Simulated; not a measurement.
# Bi2Pd (Urvantsevite) (I4/mmm): reference runs

Reference runs on Bi2Pd (Urvantsevite): the cell as given and a disturbed copy.

All numbers are computed with an electronic-structure code; they aren't measurements. Logs are shortened: lines on timing, memory, paths and dates and some standing lists are left out, and cuts for length are marked.

## Step 1: Starting point

The structure is tetragonal, space group I4/mmm (No. 139). The conventional cell has a = 3.362 Å, b = 3.362 Å, c = 12.983 Å, α = 90.00°, β = 90.00°, γ = 90.00°. Bi (site symmetry 4mm) is surrounded by 4 Pd at 2.97 Å and 4 Bi at 3.36 Å. Around Pd (site symmetry 4/mmm) lie 8 Bi at 2.97 Å and 4 Pd at 3.36 Å.

## Step 2: Single point, PBE

Contents of input.yaml:

```yaml
crystal:
  lattice:
    - [-1.681, 1.681, 6.4915]
    - [1.681, -1.681, 6.4915]
    - [1.681, 1.681, -6.4915]
  atoms:
    - { symbol: Bi, position: [0.637, 0.637, 0.0] }
    - { symbol: Bi, position: [0.363, 0.363, 0.0] }
    - { symbol: Pd, position: [0.0, 0.0, 0.0] }
hamiltonian:
  xc: pbe
  pseudopotentials: { kind: paw }
kpoints:
  mp_grid: { grid: [11, 11, 11] }
scf:
  occupations: { method: fermi_dirac, width: 0.05 }
output:
  forces: true
  stress: true
  eigenvalues: true
```

Potentials or basis: built-in PAW.

Run with:

```sh
> dft run input.yaml --threads 2 --pin off --max-ram 5120MiB --backend cpu --events-out ev --progress --plain --runs-dir out
```

Standard output:

```text
Warning: RAYON_NUM_THREADS=2 ignored (pool sized by the plan → 2); use --threads N
basis.fft_grid_basis auto: the FFT boxes are laid along the combinations [[1, 0, 1], [0, 1, 1], [0, 0, 1]] of the cell's own vectors, 3.362, 3.362 and 6.913 Å long. The dense box has 24×24×48 points. Along the cell's own vectors, as sized, it would have 48×48×48, 4.00 times as many. Of the 16 symmetry operations that the crystal satisfies within crystal.symmetry.tolerance (time reversal apart; of a slab, those that keep its plane) the dense box along the cell's own vectors carries 16, and the one as laid loses 12 of those. basis.fft_grid_basis: typed keeps the cell's own vectors: state it where this run's energies or levels are differenced outside the engine with another run's, or held beside a run that keeps those vectors.
Engine: dft, aarch64-unknown-linux-gnu
Pseudopotentials: kind: paw
Pseudopotential: Bi, paw, valence charge 15, recommended cutoff 420 eV (normal), Bi.paw
Pseudopotential: Pd, paw, valence charge 18, recommended cutoff 420 eV (normal), Pd.paw
Functional definition: PBE
  parameter kappa = 0.804
  parameter beta = 0.06672455060314922
  exchange = pbe_x(kappa = kappa, mu = beta*pi^2/3)
  correlation = pbe_c(beta = beta)
Crystal: 3 atoms, lattice volume = 73.374 Å³
Basis set: ecut = 420 eV, 1425 PW (Γ), FFT grids on a1+a3, a2+a3, a3, exchange–correlation on 48×48×96 points (8 copies of the dense FFT grid, shifted against one another)
Bands: 29, of which v1, the nominal top of the filled ones, is band 24 counted from 1 (23 counted from 0)
Symmetry: 16 space group operations
Space group: I4/mmm (ITA 139), of the structure as read, at distance tolerance 4.2e-5 Å
k-points: 126 of 1331
Non-local potential: Bi, projectors of the file, l = 0: 2, l = 1: 2, l = 2: 2, l = 3: 2
Non-local potential: Pd, projectors of the file, l = 0: 2, l = 1: 2, l = 2: 2, l = 3: 1
PAW form: soft (Blöchl's): semilocal exchange-correlation on the pseudo side does not see the compensation charge
PAW one-centre angular grid: Bi, 590 points (default); XC on 64 Gauss nodes
PAW one-centre angular grid: Pd, 590 points (default); XC on 64 Gauss nodes
Initial density: superposition of atomic densities (neutral atoms: chi_scale 0, normalization atom), corrected by the library's trained network
Initial wavefunctions: pseudopotential atomic-orbital guess
Functional: x = pbe(κ = 0.804, μ = 0.2195149727645171), c = pbe(β = 0.06672455060314922)
SCF iter   1: F=—  HF=-31766.562870 eV  |F-HF|=—  |Δ(HF+E_count)|=         —  Δρ=2.13e-3  dr2=6.81e-3  ethr=1.77e-3  ⟨swp⟩=6.8  Hψ=15204  notcnv=0
preconditioner: auto → Kerker (q_TF=auto, 2.542 Å⁻¹)  [metal: Δε(μ)=0.029 eV  Ē_g=17.300 eV  σ=0.050 eV  W_gap=0.14  n_scr=20 (ndim 8)  ℏωp=27.4 eV  f_vac=0.000  D(μ)=1.20/eV (n_scr^D=2)]
SCF iter   2: F=—  HF=-31766.563698 eV  |F-HF|=—  |Δ(HF+E_count)|=   8.27e-4  Δρ=1.26e-3  dr2=2.03e-3  ethr=1.42e-5  ⟨swp⟩=2.2  Hψ=6088  notcnv=0  defer=6
SCF iter   3: F=—  HF=-31766.563523 eV  |F-HF|=—  |Δ(HF+E_count)|=   1.74e-4  Δρ=7.74e-4  dr2=9.86e-4  ethr=4.23e-6  ⟨swp⟩=2.0  Hψ=4497  notcnv=0  defer=6
SCF iter   4: F=—  HF=-31766.563356 eV  |F-HF|=—  |Δ(HF+E_count)|=   1.67e-4  Δρ=1.82e-4  dr2=2.92e-5  ethr=2.05e-6  ⟨swp⟩=2.1  Hψ=4281  notcnv=0  defer=6
SCF iter   5: F=—  HF=-31766.563367 eV  |F-HF|=—  |Δ(HF+E_count)|=   1.06e-5  Δρ=5.69e-5  dr2=2.74e-6  ethr=6.08e-8  ⟨swp⟩=2.1  Hψ=4921  notcnv=0  defer=6
SCF iter   6: F=—  HF=-31766.563367 eV  |F-HF|=—  |Δ(HF+E_count)|=   4.31e-7  Δρ=1.24e-5  dr2=2.76e-7  ethr=5.72e-9  ⟨swp⟩=2.2  Hψ=4889  notcnv=0  defer=6
SCF iter   7: F=-31766.563367 eV  HF=-31766.563367 eV  |F-HF|=2.57e-8  |Δ(HF+E_count)|=   1.10e-8  Δρ=4.69e-6  dr2=4.26e-8  ethr=2.08e-10  ⟨swp⟩=7.0  Hψ=16297  notcnv=0
SCF 1 converged in 7 iterations: F = -31766.563367 eV  dr2 = 4.26e-8
SCF converged after 7 iterations
Free energy (F): -31766.563367 eV
Harris-Foulkes:  -31766.563367 eV  (|F-HF|=2.57e-8)
Internal energy: -31766.553524 eV  (E = F + TS)
E sigma→0 (E₀):  -31766.558445 eV
Entropy (-TS):   -0.009843 eV (-3.281 meV/atom)
Fermi energy:    14.430434 eV
--- Per-component energies (eV) ---
  E_band       = -336.793747
  E_kinetic    = 1121.217281
  E_local      = -5467.972266  (includes V_loc(G=0)·N_el)
  E_nonlocal   = 1338.528940
  E_hartree    = 2038.327612
  E_xc         = -472.644193
  E_vxc        = -501.975449  (∫ρ·V_xc dr)
  E_paw        = -25077.654975  (= ΣΔE_a)
  E_vpaw       = -903.259859  (= ΣTr[D̂ρ^β])
  E_aug_tail   = -0.000675  (compensation charges beyond the density's cutoff)
  E_ewald      = -5246.355248
  E_smearing   = -0.009843  (= −TS)
  E_closure    = -0.000000  (closes the sum)
  Σ components = -31766.563367   (vs F -31766.563367, Δ=0.00e0)
--- Forces (eV/Å), atoms counted from 1 ---
  atom   1  Bi     0.00000000     0.00000000     0.10583429
  atom   2  Bi     0.00000000     0.00000000    -0.10583429
  atom   3  Pd     0.00000000     0.00000000    -0.00000000
  max |Σ_I F_I| component: 2.78e-17 eV/Å
--- Stress (GPa, compression-positive) ---
        3.288754       0.000000      -0.000000
        0.000000       3.288754       0.000000
        0.000000      -0.000000       2.579592
  P = ⅓ Tr σ = 3.0524 GPa (30.524 kbar)
--- Band table (eV; the first three rows and the last of 126) ---
  k-point 0: bands = ["-70.2356", "-35.9996", "-35.9812", "-35.9812", "-8.8699", "-8.8607", "-8.7865", "-8.7321", "-8.6750", "-8.6750", "-8.6546", "-8.6546", "-8.6339", "-8.6227", "0.8503", "2.7473", "8.1572", "10.5405", "11.2737", "11.2737", "11.6252", "11.8786", "16.1096", "16.9296", "16.9296", "17.5823", "17.5823", "19.0444", "20.4578"]
  k-point 1: bands = ["-70.2354", "-35.9993", "-35.9829", "-35.9828", "-8.8450", "-8.8365", "-8.7772", "-8.7220", "-8.6809", "-8.6751", "-8.6660", "-8.6589", "-8.6426", "-8.6332", "1.0570", "2.8880", "8.4063", "10.5939", "11.1542", "11.3383", "11.6320", "11.7300", "15.2558", "15.6567", "16.2978", "16.6351", "17.4897", "20.5101", "21.9289"]
  k-point 2: bands = ["-70.2350", "-35.9985", "-35.9873", "-35.9871", "-8.7772", "-8.7708", "-8.7538", "-8.7000", "-8.6967", "-8.6939", "-8.6736", "-8.6701", "-8.6673", "-8.6600", "1.6567", "3.3003", "9.0723", "10.7453", "10.7966", "11.3096", "11.5231", "11.6334", "13.7124", "14.3787", "15.0297", "15.2669", "17.7108", "21.7232", "22.3119"]
  k-point 125: bands = ["-70.2355", "-35.9995", "-35.9830", "-35.9811", "-8.8623", "-8.8449", "-8.7892", "-8.7178", "-8.6959", "-8.6898", "-8.6446", "-8.6422", "-8.6333", "-8.6301", "1.6428", "1.7447", "10.0639", "10.5627", "10.9841", "11.3365", "11.8054", "12.0627", "12.5968", "15.2889", "16.1671", "17.7672", "19.1534", "20.7400", "21.4649"]
```

It took 6.5 s on 2 threads of Arm Neoverse V1, shared host; peak memory 0.48 GiB.

Results:

| Quantity | Value |
| --- | --- |
| Free energy | -31766.5634 eV |
| Pressure | 3.1 GPa |
| Largest force | 0.106 eV/Å |
| Band gap on the k mesh | none (metal or under the smearing width) |

Forces in eV/Å, atoms in the order of the input:
```
Bi   0.000  0.000  0.106
Bi   0.000  0.000 -0.106
Pd   0.000  0.000  0.000
```

Levels at points of the mesh, in eV from the Fermi level:
| k point | band 22 | band 23 | band 24 | band 25 | band 26 | band 27 |
| --- | --- | --- | --- | --- | --- | --- |
| (0.00, 0.00, 0.00) | -2.55 | 1.68 | 2.50 | 2.50 | 3.15 | 3.15 |

Caveat: spin-orbit coupling is left out, which moves the levels of the heavy elements.

## Step 3: Single point, PBE (atoms moved at random, drawn with an rms of 0.05 Å)

input.yaml, as its differences from that of step 2:

```diff
@@ -6,5 +6,5 @@
   atoms:
-    - { symbol: Bi, position: [0.637, 0.637, 0.0] }
-    - { symbol: Bi, position: [0.363, 0.363, 0.0] }
-    - { symbol: Pd, position: [0.0, 0.0, 0.0] }
+    - { symbol: Bi, position: [0.623073, 0.639174, -0.010659] }
+    - { symbol: Bi, position: [0.370892, 0.353763, 0.001818] }
+    - { symbol: Pd, position: [0.008321, -0.012295, -0.002285] }
 hamiltonian:
```

Potentials or basis: built-in PAW.

Run with:

```sh
> dft run input.yaml --threads 2 --pin off --max-ram 5120MiB --backend cpu --events-out ev --progress --plain --runs-dir out
```

Standard output:

```text
Warning: RAYON_NUM_THREADS=2 ignored (pool sized by the plan → 2); use --threads N
basis.fft_grid_basis auto: the FFT boxes are laid along the combinations [[1, 0, 1], [0, 1, 1], [0, 0, 1]] of the cell's own vectors, 3.362, 3.362 and 6.913 Å long. The dense box has 24×24×48 points. Along the cell's own vectors, as sized, it would have 48×48×48, 4.00 times as many. basis.fft_grid_basis: typed keeps the cell's own vectors: state it where this run's energies or levels are differenced outside the engine with another run's, or held beside a run that keeps those vectors.
[... 9 set-up lines as earlier in the session ...]
Crystal: 3 atoms, lattice volume = 73.374 Å³
Basis set: ecut = 420 eV, 1425 PW (Γ), FFT grids on a1+a3, a2+a3, a3, exchange–correlation on 48×48×96 points (8 copies of the dense FFT grid, shifted against one another)
Bands: 29, of which v1, the nominal top of the filled ones, is band 24 counted from 1 (23 counted from 0)
Symmetry: 1 space group operations
Space group: P1 (ITA 1), of the structure as read, at distance tolerance 4.2e-5 Å
k-points: 666 of 1331 (time reversal used)
[... 1 set-up line as earlier in the session ...]
[... 29 lines left out ...]
  E_hartree    = 2031.159661
  E_xc         = -472.611482
  E_vxc        = -501.930729  (∫ρ·V_xc dr)
  E_paw        = -25077.659311  (= ΣΔE_a)
  E_vpaw       = -903.267756  (= ΣTr[D̂ρ^β])
  E_aug_tail   = -0.000671  (compensation charges beyond the density's cutoff)
  E_ewald      = -5253.659298
  E_smearing   = -0.009963  (= −TS)
  E_closure    = 0.000000  (closes the sum)
  Σ components = -31766.559340   (vs F -31766.559340, Δ=0.00e0)
--- Forces (eV/Å), atoms counted from 1 ---
  atom   1  Bi    -0.06026660     0.09690764     0.08397300
  atom   2  Bi    -0.00928181    -0.01140349    -0.05483325
  atom   3  Pd     0.06954911    -0.08550498    -0.02913822
  max |Σ_I F_I| component: 1.53e-6 eV/Å
--- Stress (GPa, compression-positive) ---
        3.202943      -0.070193      -0.154758
       -0.070193       3.169171       0.328000
       -0.154758       0.328000       2.487751
  P = ⅓ Tr σ = 2.9533 GPa (29.533 kbar)
--- Band table (eV; the first three rows and the last of 666) ---
  k-point 0: bands = ["-70.2264", "-35.9987", "-35.9709", "-35.9648", "-8.8723", "-8.8623", "-8.7866", "-8.7351", "-8.6780", "-8.6773", "-8.6552", "-8.6551", "-8.6357", "-8.6244", "0.8498", "2.7514", "8.1613", "10.5535", "11.2805", "11.2890", "11.6233", "11.8952", "16.1011", "16.9556", "16.9636", "17.5523", "17.5536", "19.0386", "20.4506"]
  k-point 1: bands = ["-70.2263", "-35.9987", "-35.9726", "-35.9660", "-8.8474", "-8.8381", "-8.7774", "-8.7250", "-8.6838", "-8.6775", "-8.6665", "-8.6593", "-8.6443", "-8.6349", "1.0565", "2.8921", "8.4105", "10.6074", "11.1615", "11.3520", "11.6299", "11.7489", "15.2328", "15.6753", "16.3217", "16.6087", "17.4914", "20.5010", "21.9111"]
  k-point 2: bands = ["-70.2259", "-35.9991", "-35.9769", "-35.9691", "-8.7797", "-8.7726", "-8.7545", "-8.7034", "-8.7001", "-8.6938", "-8.6757", "-8.6705", "-8.6687", "-8.6614", "1.6565", "3.3041", "9.0770", "10.7591", "10.8042", "11.3325", "11.5345", "11.6326", "13.6912", "14.3892", "15.0459", "15.2416", "17.7196", "21.6980", "22.3259"]
  k-point 665: bands = ["-70.2254", "-36.0021", "-35.9798", "-35.9730", "-8.7602", "-8.7420", "-8.7292", "-8.7211", "-8.7070", "-8.7054", "-8.6811", "-8.6690", "-8.6522", "-8.6187", "2.7665", "3.7956", "9.5464", "9.8381", "10.5671", "11.2527", "11.3997", "11.6552", "12.5917", "12.8158", "15.4533", "15.9994", "16.9601", "18.9643", "21.0661"]
```

It took 57 s on 2 threads of Arm Neoverse V1, shared host; peak memory 1.2 GiB.

What came out:

```yaml
Free_energy: -31766.5593 eV
Pressure: 3.0 GPa
Largest_force: 0.142 eV/Å
Band_gap_on_the_k_mesh: none (metal or under the smearing width)
```

Forces on the atoms (eV/Å):
```
Bi  -0.060  0.097  0.084
Bi  -0.009 -0.011 -0.055
Pd   0.070 -0.086 -0.029
```

Caveat: spin-orbit coupling is left out, which moves the levels of the heavy elements.
